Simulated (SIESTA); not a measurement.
Here is a SIESTA 5.4.2 calculation.

ZnCdSeS.fdf

```
SystemName                      ZnCdSeS
SystemLabel                     ZnCdSeS
NumberOfSpecies                 4
NumberOfAtoms                   4
%block ChemicalSpeciesLabel
  1  48 Cd
  2  34 Se
  3  30 Zn
  4  16 S
%endblock ChemicalSpeciesLabel

LatticeConstant                 1.0 Ang
%block LatticeVectors
     4.1075228786     0.0000000000     0.0000000000
    -2.0537614393     3.5572191595     0.0000000000
     0.0000000000     0.0000000000     6.8276490000
%endblock LatticeVectors
AtomicCoordinatesFormat         Fractional
%block AtomicCoordinatesAndAtomicSpecies
    -0.0055740000    -0.0024390000     0.5156640000  1  Cd
     0.3388260000     0.6554360000     0.3496420000  2  Se
     0.3324940000     0.6703100000     0.9885100000  3  Zn
     0.0086890000     0.0102870000     0.8901630000  4  S
%endblock AtomicCoordinatesAndAtomicSpecies

%block kgrid.MonkhorstPack
    8   0   0  0.0
    0   8   0  0.0
    0   0   4  0.0
%endblock kgrid.MonkhorstPack
XC.Functional                   GGA
XC.Authors                      PBE
PAO.BasisSize                   DZP
PAO.EnergyShift                 0.003 Ry
Mesh.Cutoff                     800 Ry
OccupationFunction              FD
ElectronicTemperature           0.05 eV
MaxSCFIterations                120
SCF.MustConverge                false
SCF.Mixer.Method                Pulay
SCF.Mixer.Weight                0.25
SCF.Mixer.History               8
SCF.DM.Tolerance                5.0e-05
SCF.H.Tolerance                 1.0e-03 eV
WriteForces                     true
Charge.Mulliken                 end
%block PAO.Basis
  Cd 5
  n=4 0 2
    2.625 0.000
  n=5 0 2
    7.565 0.000
  n=4 1 2
    2.973 0.000
  n=5 1 1
    7.565
  n=4 2 2
    4.575 0.000
  Se 4
  n=4 0 2
    5.139 0.000
  n=4 1 2
    6.735 0.000
  n=3 2 2
    2.657 0.000
  n=4 2 1
    6.735
  Zn 5
  n=3 0 2
    2.271 0.000
  n=4 0 2
    6.330 0.000
  n=3 1 2
    2.532 0.000
  n=4 1 1
    6.330
  n=3 2 2
    4.164 0.000
%endblock PAO.Basis
```

Potentials or basis: PseudoDojo 0.4 standard (PBE files), DZP (energy shift 0.003 Ry; two zetas on semicore shells).

Command:

```sh
$ siesta ZnCdSeS.fdf > ZnCdSeS.out 2>&1
```

Problem. Estimate the band gap on the k mesh.

Solution. 0.72 eV, direct.

Problem. Estimate the largest force.

Solution. 0.432 eV/Å.

Problem. Estimate the pressure.

Solution. -0.1 GPa.

Forces on the atoms (eV/Å):
```
Cd   0.315 -0.146 -0.006
Se  -0.332  0.187  0.204
Zn   0.093  0.086 -0.156
S   -0.075 -0.127 -0.040
```

Caveat: short orbitals over semicore shells can move pressures by several GPa; the valence orbitals were made in a potential fitted to the semicore shell under them, which widens gaps by tenths of an eV or more; the basis of atomic orbitals isn't converged, which shifts pressures, moduli and gaps.

Timing: the PBE single point behind this (4 atoms in its input) took 71 s (wall time) on one thread of Arm Neoverse V2. The host was shared with other jobs.
